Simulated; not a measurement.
**Ba2FeReO6: pressure against volume**

Ba2FeReO6, Fm-3m, a = 8.136 Å. The structure is a Materials Project entry; whether it is the stable form wasn't checked. The program: PBE+U, PAW, 420 eV, Γ-centred 8×8×8 mesh on 10 atoms, Gaussian smearing 0.10 eV; U_eff Fe 5.30 eV; collinear spin, largest moment 3.8 μB. Shape and atoms are relaxed at each volume; pressure is positive in compression.

```tsv
V (Å³/atom)	P (GPa)
11.847	24.27
12.251	16.42
12.654	?
13.058	4.45
13.462	-0.04
13.866	-3.69
14.270	-6.64
14.808	-9.64
```

Question: Take V0 = 13.462 Å³/atom, count pressures from its P0 = -0.04 GPa, fit the third-order Birch–Murnaghan form to the other rows, and predict the missing pressure.

Answer: With the Eulerian strain f = ½[(V0/V)^(2/3) − 1] and y = (P − P0)/[3f(1 + 2f)^(5/2)], the form is the line y = B0 + 1.5 B0 (B0′ − 4) f. Rows (f, y): 0.04447, 147.3; 0.03243, 144.6; 0.01026, 138.7; -0.00976, 131.0; -0.01906, 127.2; -0.03078, 121.9. Means f = 0.004593, y = 135.12; Σ(Δf)² = 0.004414, ΣΔfΔy = 1.484; the slope is their ratio. y = 133.6 + 336.2 f GPa, so B0 = 133.6 GPa and B0′ = 4 + 2 × (336.2)/(3 × 133.6) = 5.68. At V = 12.654, f = 0.02106, y = 140.68 and P = 9.81 GPa. The run gave 9.88 GPa, so the fit is 0.07 GPa too low, within the rms miss on the fitted rows (0.10 GPa).

The state reached may not be the lowest one. Spin–orbit coupling is left out, which can shift energies with elements as heavy as these.

Cost: 8 runs of about 22 core-minutes in all, on Arm Neoverse V1 (shared hosts).